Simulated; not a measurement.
# HfH2 (I4/mmm) under several functionals

Plane-wave DFT with scalar-relativistic PAW potentials. The same structure was relaxed (cell and atoms, symmetry kept) in separate runs at each level. No spin polarisation.

Q: How do the levels LDA, PBE, PBEsol, r2SCAN compare?

A:
| level | cutoff (eV) | k mesh | V (Å³/atom) | a (Å) | c (Å) | B0 (GPa) |
| --- | --- | --- | --- | --- | --- | --- |
| LDA | 420 | 18×18×18 | 8.283 | 3.443 | 4.193 | – |
| PBEsol | 420 | 16×16×16 | 8.476 | 3.464 | 4.238 | – |
| r2SCAN | 500 | 16×16×16 | 8.618 | 3.465 | 4.307 | 153 |
| PBE | 420 | 16×16×16 | 8.752 | 3.491 | 4.308 | – |

The usual order of volumes, LDA < PBEsol < PBE, holds here (8.283, 8.476, 8.752 Å³/atom). As a rule LDA overbinds; PBEsol, built on the gradient expansion of slowly varying densities, lies between LDA and PBE; PBE's stronger gradient term for exchange weakens bonds. r2SCAN lies 1.5 % under PBE in volume.

Spin–orbit coupling is left out, which can shift energies with elements as heavy as these.

Timing: 8 of the runs behind this (inputs of 3 atoms) took 35 to 73 s of wall time each (median 51 s), on one thread of Arm Neoverse V1 or Intel Xeon Platinum 8488C (Sapphire Rapids). The hosts were shared, so the times are rough. The program was a development build.
